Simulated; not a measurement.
## Zn3Sn2O7 — O-17 NMR of the central transition

Cell: a computed structure from the Materials Project (it need not be an observed phase).

```cif
data_Zn3Sn2O7
_symmetry_space_group_name_H-M 'Cmc2_1'
_symmetry_Int_Tables_number 36
_cell_length_a 19.0614
_cell_length_b 5.4296
_cell_length_c 5.3885
_cell_angle_alpha 90.000
_cell_angle_beta 90.000
_cell_angle_gamma 90.000
loop_
_atom_site_label
_atom_site_type_symbol
_atom_site_symmetry_multiplicity
_atom_site_Wyckoff_symbol
_atom_site_fract_x
_atom_site_fract_y
_atom_site_fract_z
Zn1 Zn 4 a 0.5000 0.7564 0.2724
Zn3 Zn 8 b 0.2962 0.7190 0.2084
Sn Sn 8 b 0.6038 0.2469 0.2448
O11 O 8 b 0.7941 0.8659 0.3347
O15 O 8 b 0.3647 0.0841 0.9173
O19 O 8 b 0.4249 0.5829 0.0741
O21 O 4 a 0.5000 0.1215 0.1492
```

One atom of each set is listed; the run and its k-mesh use a cell of 24 atoms with edges of 9.91, 9.91, 5.39 Å.

Level of theory: DFT, r2SCAN, plane waves and PAW (field gradients read without the response of the frozen cores, which leaves them typically 4 to 6 % off), scalar-relativistic, 500 eV cutoff, Γ-centred 4×4×4 k-points, Fermi–Dirac smearing 0.02 eV.

O-17 has I = 5/2 and Q = -25.58 mb (Pyykkö 2018); at 28.2 T its Larmor frequency is ν₀ = 162.8 MHz. Only the quadrupole interaction is simulated: positions count from each site's isotropic chemical shift, and J coupling is left out, as are shift anisotropy and dipolar coupling, which fast spinning averages.

Q: What does the O-17 spectrum (fast magic-angle spinning) show for each site?

A: 

| site | first shell | C_Q (MHz) | η | P_Q (MHz) | δ_QIS (ppm) | breadth (kHz) |
| --- | --- | --- | --- | --- | --- | --- |
| O11 | 3 Zn at 2.02–2.07 Å, 1 Sn at 2.11 Å | 2.08 | 0.87 | 2.32 | -1.22 | 0.446 |
| O15 | 1 Zn at 2.03 Å, 2 Sn at 2.06–2.11 Å; also 2 Zn at 2.83–2.85 Å | 5.66 | 0.56 | 5.95 | -8.01 | 3.03 |
| O19 | 1 Zn at 2.02 Å, 2 Sn at 2.07–2.12 Å; also 2 Zn at 2.66–2.84 Å | 5.48 | 0.78 | 6.00 | -8.16 | 3.02 |
| O21 | 2 Zn at 2.09–2.14 Å, 2 Sn at 2.16 Å | -2.90 | 0.73 | 3.14 | -2.24 | 0.833 |

δ_QIS = −(ν_Q²/30ν₀²)[I(I+1) − 3/4](1 + η²/3) × 10⁶ ppm with ν_Q = 3|C_Q|/[2I(2I−1)]; it falls as 1/B₀² in ppm, and the breadth as 1/B₀ in kHz.

At O15 V_zz stands upright on the plane through its three neighbours (within 6°).

At this cell the r2SCAN pressure is -8 GPa, so with r2SCAN the cell would shrink if it were relaxed. The entry's cell may itself be off. Without spin–orbit coupling (the program notes it for Sn) the gradients can shift by some per cent, and by up to a factor of two, as the program warns.

Hardware: 1 thread of AMD EPYC 9R45 (Zen 5) (x86_64; 16 cores open to the job, memory cap 3.0 GiB, no GPU), a shared host with a load of 0.2 a core. Wall time 67 s, CPU time 67 s, peak memory 1.7 GiB.
